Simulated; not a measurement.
## GdRh: all-electron results

```
Gd Rh
1.0
     3.44795    0.00000    0.00000
     0.00000    3.44795    0.00000
     0.00000    0.00000    3.44795
Gd Rh
1 1
Direct
  0.00000 0.00000 0.00000
  0.50000 0.50000 0.50000
```

Atom numbers follow the list: Gd1, Rh2.

The cell is the one relaxed in the Materials Project (mp-1742), not relaxed further here; entries there can be hypothetical.

Semilocal functionals without a Hubbard term describe localised f shells poorly; where the shell is localised, the real material differs.

Other magnetic orders may lie lower; this is the state that the run reached.

No spin–orbit coupling, which matters for the heavy atoms here.

All numbers are computed: DFT, PBEsol, all-electron LAPW, scalar-relativistic; DFT, PBEsol, PAW with the program's default frozen-core files, scalar-relativistic.

For LAPW: a Γ-centred 10×10×10 k mesh, Fermi–Dirac smearing of 0.03 eV, basis error target 0.5 meV/atom, spin-polarised from start moments Gd1 7 μB. PAW takes a cutoff of 420 eV at this cell (files made with PBE, cores remade for this functional). The runs share mesh, smearing and spin set-up. Values come from LAPW unless marked.

```
Löwdin charges (with 0.08 e of the cell spilling out of the atomic basis, so their sizes and signs hang on that basis) : Gd1 0.13, Rh2 -0.05 e
Volume per atom                                                                                                        : 20.50 Å³
```

(1) Band gap: what does the calculation give?

(2) Give the computed value. Bader charges (from the PAW run).

(3) Predict this quantity. Moment of the cell.

(4) Pressure at this cell: what does the calculation give?

(5) Density of states at the Fermi level (0.2 eV bin): what does the calculation give?

(6) Moments in the spheres: what does the calculation give?

Answers

(1) none: bands cross the Fermi level, a metal.

(2) Gd1 +1.30, Rh2 -1.30 e.

(3) 6.99 μB.

(4) -4.03 GPa.

(5) 0.87 states/eV per cell.

(6) Gd1 7.02, Rh2 -0.11 μB.

Run times: of two timed runs behind this (inputs of 2 atoms), the shorter took 24 s of wall time and the longer 81 s, on one thread (processor not recorded). The program was a development build.
